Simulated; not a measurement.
## How the vibrations of VH₂ change with volume

Computed with DFT PBEsol, scalar-relativistic, plane waves, PAW. Plane waves to 420 eV; Γ-centred k mesh 18×18×18; Fermi-Dirac smearing of 0.15 eV. No spin polarisation. Phonons by linear response, acoustic sum rule imposed.

The cell, relaxed at this level:
```cif
data_structure
_symmetry_space_group_name_H-M 'Fm-3m'
_symmetry_Int_Tables_number 225
_cell_length_a 4.1687
_cell_length_b 4.1687
_cell_length_c 4.1687
_cell_angle_alpha 90.000
_cell_angle_beta 90.000
_cell_angle_gamma 90.000
_cell_volume 72.45
loop_
_atom_site_label
_atom_site_type_symbol
_atom_site_symmetry_multiplicity
_atom_site_Wyckoff_symbol
_atom_site_fract_x
_atom_site_fract_y
_atom_site_fract_z
_atom_site_occupancy
V1 V 4 a 0.00000 0.00000 0.00000 1
H1 H 8 c 0.25000 0.75000 0.75000 1
```

In a metal, frequencies depend on the k mesh and the smearing, soft modes most.

Cells at 0.98 and 1.02 times the equilibrium volume were relaxed in shape and atoms as far as symmetry leaves them free; γ = −d ln ν / d ln V, modes matched by rank.

(1) Give the optical frequencies at Γ (cm⁻¹) at the three volumes and the mode Grüneisen parameters.

(2) What pressures hold the two strained cells, and what bulk modulus follows?

Answers

(1)
```json
{"0.98 V": "1234", "V": "1200", "1.02 V": "1168", "γ": "1.36", "degeneracy": "3"}
{"0.98 V": "1409", "V": "1380", "1.02 V": "1351", "γ": "1.05", "degeneracy": "3"}
```

(2) 3.93 GPa at 0.98 V and -3.56 GPa at 1.02 V, so B = −dP/d ln V ≈ 187 GPa.

Wall time of the runs, where recorded: PBEsol single point (2 runs, 3 atoms), 2.4 to 2.7 s each; PBEsol cell relaxation (3 atoms), 13 s; PBEsol phonon run (3 runs), 24 to 31 s each. They ran on one thread of Arm Neoverse V1 or Arm Neoverse V2. Launch command: `dft run input.yaml --threads 1 --pin off --max-ram 3072MiB --backend cpu --events-out ev --progress --plain --runs-dir out`. Each time covers all that its run computed. The hosts were shared with other jobs. The program was a development build.
